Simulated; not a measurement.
Cell and atoms are relaxed with the symmetry kept. Start:

```yaml
crystal:
  lattice:
    - [2.80800, 0.00000, 0.00000]
    - [0.00000, 4.57400, 0.00000]
    - [0.00000, 0.00000, 5.75200]
  atoms:
    - { symbol: Li, position: [0.00000, 0.00000, 0.11610] }
    - { symbol: Li, position: [0.50000, 0.50000, 0.88390] }
    - { symbol: Mn, position: [0.00000, 0.00000, 0.63477] }
    - { symbol: Mn, position: [0.50000, 0.50000, 0.36523] }
    - { symbol: O, position: [0.00000, 0.50000, 0.14230] }
    - { symbol: O, position: [0.50000, 0.00000, 0.85770] }
    - { symbol: O, position: [0.00000, 0.50000, 0.59930] }
    - { symbol: O, position: [0.50000, 0.00000, 0.40070] }
```

Level of theory: DFT PBE, scalar-relativistic, plane waves, PAW.

Cutoff 420 eV; k points 12×8×6 on the computed 8-atom cell (Γ-centred); Gaussian smearing, width 0.01 eV; collinear spin from starting moments 0 0 3.44 3.44 0 0 0.18 0.18 μB.

Q: What does it relax to?

A: The volume goes up by 0.44 Å³/atom to 9.67 Å³/atom, and the energy falls by 8.3 meV/atom. The cell ends with a moment of 8.00 μB (only this magnetic start was tried). Final structure:
```
Li Mn O
1.0
     2.80817    0.00000    0.00000
     0.00000    4.82056    0.00000
     0.00000    0.00000    5.71645
Li Mn O
2 2 4
Cartesian
  0.0000 0.0000 0.6995
  1.4041 2.4103 5.0169
  0.0000 0.0000 3.6322
  1.4041 2.4103 2.0842
  0.0000 2.4103 0.7968
  1.4041 0.0000 4.9197
  0.0000 2.4103 3.4292
  1.4041 0.0000 2.2872
```

The state reached may not be the lowest one. The program reads another magnetic order as possibly lower. Moments started parallel, and an antiferromagnetic order may lie lower.

Cost: 1 run of about 15 core-minutes, on Arm Neoverse V1 (shared hosts).